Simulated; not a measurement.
# Al2O3: the cost of one run

Program: an electronic-structure code. Level of theory: DFT PBEsol, scalar-relativistic, plane waves, PAW. These are calculated values, not measurements.

16 further runs of the same task are left out: 16 set aside as unsound or not needed. Runs told in other sessions of the task aren't counted.

## 1. The system as given

It takes space group R-3c (No. 167, trigonal). The conventional cell has a = 4.773 Å, b = 4.773 Å, c = 13.013 Å, α = 90.00°, β = 90.00°, γ = 120.00°. Al (site symmetry 3) is surrounded by 6 O at 1.86 to 1.97 Å. O (site symmetry 2) is surrounded by 4 Al at 1.86 to 1.97 Å.

Structure file:

```cif
data_structure
_symmetry_space_group_name_H-M 'P 1'
_symmetry_Int_Tables_number 1
_cell_length_a 5.1391
_cell_length_b 5.1391
_cell_length_c 5.1391
_cell_angle_alpha 55.344
_cell_angle_beta 55.344
_cell_angle_gamma 55.344
_cell_volume 85.59
loop_
_atom_site_label
_atom_site_type_symbol
_atom_site_fract_x
_atom_site_fract_y
_atom_site_fract_z
_atom_site_occupancy
Al1 Al 0.85204 0.85204 0.85204 1
Al2 Al 0.64796 0.64796 0.64796 1
Al3 Al 0.14796 0.14796 0.14796 1
Al4 Al 0.35204 0.35204 0.35204 1
O1 O 0.05586 0.44414 0.75000 1
O2 O 0.75000 0.05586 0.44414 1
O3 O 0.44414 0.75000 0.05586 1
O4 O 0.94414 0.55586 0.25000 1
O5 O 0.25000 0.94414 0.55586 1
O6 O 0.55586 0.25000 0.94414 1
```

It is the result of an earlier relaxation at this level (volume 8.56 Å³/atom; gap on the mesh: 6.04 eV).

## 2. What is varied

The energy is mapped over volume and the cell's shape.

The axes are (1) volume per atom: 7 values from 7.19 to 9.93 Å³; (2) c/a of the conventional cell: 7 values from 2.516 to 2.954.

Nothing else is relaxed (fractional coordinates fixed). Energies count from the relaxed crystal. Points are written as (first, second).

## 3. The run at (7.19 Å³, 2.654)

input.yaml

```yaml
crystal:
  lattice:
    - [2.2720951071, 1.3117947217, 4.0205480285]
    - [-2.2720951071, 1.3117947217, 4.0205480285]
    - [0.0, -2.6235894434, 4.0205480285]
  atoms:
    - { symbol: Al, position: [0.8520350473, 0.8520350473, 0.8520350473] }
    - { symbol: Al, position: [0.6479649527, 0.6479649527, 0.6479649527] }
    - { symbol: Al, position: [0.1479649527, 0.1479649527, 0.1479649527] }
    - { symbol: Al, position: [0.3520350473, 0.3520350473, 0.3520350473] }
    - { symbol: O, position: [0.0558571577, 0.4441428423, 0.75] }
    - { symbol: O, position: [0.75, 0.0558571577, 0.4441428423] }
    - { symbol: O, position: [0.4441428423, 0.75, 0.0558571577] }
    - { symbol: O, position: [0.9441428423, 0.5558571577, 0.25] }
    - { symbol: O, position: [0.25, 0.9441428423, 0.5558571577] }
    - { symbol: O, position: [0.5558571577, 0.25, 0.9441428423] }
basis:
  ecutwfc: 520.0
kpoints:
  mp_grid: { grid: [6, 6, 6] }
hamiltonian:
  xc: pbesol
  pseudopotentials: { kind: paw, paw: { folder: soft_1 } }
scf:
  occupations: { method: gaussian, width: 0.05 }
output:
  forces: true
  stress: true
  eigenvalues: true
```

Launch:

```
dft run input.yaml --threads 2 --pin off --max-ram 4096MiB --backend cpu --events-out ev --progress --plain --runs-dir out
```

Q: Estimate wall time and peak memory on 2 threads of Arm Neoverse N1, shared host.

About 6.8 s, with a peak of 0.38 GiB.
